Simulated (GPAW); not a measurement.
The system is WS2 (Tungstenite).

```xyz
6
Lattice="3.1800 0.0000 0.0000 -1.5900 2.7540 0.0000 0.0000 0.0000 12.5000" Properties=species:S:1:pos:R:3 pbc="T T T"
W     1.5900    0.9180    9.3750
W     0.0000    1.8360    3.1250
S     1.5900    0.9180    4.6875
S     0.0000    1.8360   10.9375
S     1.5900    0.9180    1.5625
S     0.0000    1.8360    7.8125
```

* Program: GPAW 26.7.0
* Task: relaxation of cell and atoms
* Functional: PBEsol
* Dispersion: D4
* Potentials or basis: PAW data sets generated in the run's folder for this functional
* Cutoff: 600 eV
* Basis: pw
* k mesh: 6 × 6 × 2
* Occupations: fermi-dirac, width 0.05 eV
* Spin: no spin polarisation

At the start: pressure -4.9 GPa; volume 18.24 Å³/atom.

Question: Where does the relaxation end?

Answer: Over 31 steps the energy falls by 16.0 meV/atom and the volume is 16.91 Å³/atom (-7.3 %); space group P6_3/mmc (No. 194, to 0.05 Å).

The path:
| step | energy change (eV) | largest force (eV/Å) | pressure (GPa) | volume (Å³) |
| --- | --- | --- | --- | --- |
| 1 | 0.0000 | 0.1282 | -4.86 | 109.47 |
| 2 | -0.0095 | 0.0597 | -4.31 | 109.17 |
| 3 | -0.0239 | 0.0586 | -3.32 | 108.60 |
| 4 | -0.0379 | 0.1864 | -2.10 | 107.83 |
| 5 | -0.0498 | 0.2701 | -0.99 | 106.97 |
| 6 | -0.0606 | 0.2687 | -0.28 | 106.11 |
| 7 | -0.0698 | 0.1781 | -0.06 | 105.31 |
| 8 | -0.0739 | 0.0271 | -0.23 | 104.60 |
| 9 | -0.0715 | 0.1154 | -0.39 | 103.85 |
| 10 | -0.0719 | 0.1047 | -0.34 | 103.84 |
| 11 | -0.0728 | 0.0838 | -0.24 | 103.83 |
| 12 | -0.0739 | 0.0549 | -0.11 | 103.82 |
| 13 | -0.0750 | 0.0207 | 0.04 | 103.80 |
| 14 | -0.0761 | 0.0153 | 0.19 | 103.78 |
| 15 | -0.0771 | 0.0482 | 0.31 | 103.78 |
| 16 | -0.0781 | 0.0736 | 0.38 | 103.78 |
| 17 | -0.0793 | 0.0896 | 0.37 | 103.80 |
| 18 | -0.0807 | 0.0919 | 0.26 | 103.83 |
| 19 | -0.0823 | 0.0775 | 0.04 | 103.87 |
| 20 | -0.0840 | 0.0475 | -0.28 | 103.92 |
| 21 | -0.0855 | 0.0110 | -0.64 | 103.94 |
| 22 | -0.0867 | 0.0130 | -0.89 | 103.90 |
| 23 | -0.0883 | 0.0104 | -0.94 | 103.75 |
| 24 | -0.0901 | 0.0215 | -0.76 | 103.48 |
| 25 | -0.0920 | 0.0637 | -0.42 | 103.09 |
| 26 | -0.0938 | 0.0738 | -0.18 | 102.61 |
| 27 | -0.0955 | 0.0270 | -0.18 | 102.10 |
| 28 | -0.0958 | 0.0468 | -0.26 | 101.52 |
| 29 | -0.0959 | 0.0376 | -0.20 | 101.51 |
| 30 | -0.0960 | 0.0206 | -0.10 | 101.49 |
| 31 | -0.0961 | 0.0006 | 0.02 | 101.47 |

Final structure:
```
W S
1.0
     3.12499    0.00000    0.00000
    -1.56250    2.70632    0.00000
     0.00000    0.00000   11.99790
W S
2 4
Direct
  0.66667 0.33333 0.75000
  0.33333 0.66667 0.25000
  0.66667 0.33333 0.38102
  0.33333 0.66667 0.88102
  0.66667 0.33333 0.11898
  0.33333 0.66667 0.61898
```

Caveat: the k mesh is coarse; the real-space grid changes only in steps as the cell moves.

Cost: the PBEsol+D4 cell relaxation behind this (6 atoms in its input) took 19 min (wall time) on one thread of AMD EPYC 9R14 (Zen 4). The host was shared with other jobs.
